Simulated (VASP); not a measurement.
The system is DyN.

```xyz
2
Lattice="0.0000 2.4525 2.4525 2.4525 0.0000 2.4525 2.4525 2.4525 0.0000" Properties=species:S:1:pos:R:3 pbc="T T T"
Dy    0.0000    0.0000    0.0000
N     2.4525    2.4525    2.4525
```

Base run:

| Property | Result |
| --- | --- |
| Program | VASP 6.6.1 |
| Functional | PBE |
| Potentials or basis | VASP PAW PBE potentials, release 64 (Dy_3, N), 4f in core |
| Cutoff | 520 eV |
| k mesh | 9 × 9 × 9 |
| Occupations | fermi-dirac, width 0.05 eV |
| Spin | collinear spin, ferromagnetic start |
| Starting moments | [5.0, 0.0] μB |

Its results: net moment 0.00 μB per cell.

Question: The run is repeated on the same cell with these changes: potentials or basis from VASP PAW PBE potentials, release 64 (Dy_3, N), 4f in core to VASP PAW PBE potentials, release 64 (Dy, N); cutoff from 520 eV to 500 eV; further incar settings from ALGO = Fast; EDIFF = 1e-06; NBANDS = 18 to ALGO = Normal; EDIFF = 1e-06; NBANDS = 24; valence electrons from 14 to 25. What comes out?

Answer: Net moment 5.01 μB per cell; site moments Dy +4.84; N +0.03 μB.

Caveats: the magnetic or orbital state may not be the lowest.

Time and hardware: of two timed runs behind this (PBE band structure; inputs of 2 atoms), the shorter took 5.4 min of wall time and the longer 14 min, on one MPI rank of AMD EPYC 7571. Launch command: `mpirun -np 1 vasp_std > vasp.out`. The hosts were shared with other jobs.
